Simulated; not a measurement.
Cell and atoms are relaxed with the symmetry kept. Start:

```yaml
crystal:
  lattice:
    - [0.00000, 2.17570, 2.17570]
    - [2.17570, 0.00000, 2.17570]
    - [2.17570, 2.17570, 0.00000]
  atoms:
    - { symbol: W, position: [0.00000, 0.00000, 0.00000] }
    - { symbol: N, position: [0.50000, 0.50000, 0.50000] }
```

Computed with DFT PBE, scalar-relativistic, plane waves, PAW.

Cutoff 420 eV; k points 16×16×16 on the computed 2-atom cell (Γ-centred); Gaussian smearing, width 0.10 eV; no spin polarisation.

**Question.** What does it relax to?

**Answer.** The volume increases by 0.01 Å³/atom to 10.30 Å³/atom, and the energy changes by under 0.1 meV/atom. Final structure:
```
CELL_PARAMETERS angstrom
0.00000 2.17611 2.17611
2.17611 0.00000 2.17611
2.17611 2.17611 0.00000
ATOMIC_POSITIONS crystal
W 0.00000 0.00000 0.00000
N 0.50000 0.50000 0.50000
```

Spin–orbit coupling is left out, which can shift energies with elements as heavy as these. Spin polarisation was left out, and a magnetic state may lie lower.

Cost: 1 run of about 0.21 core-minutes, on Arm Neoverse V1 (shared hosts).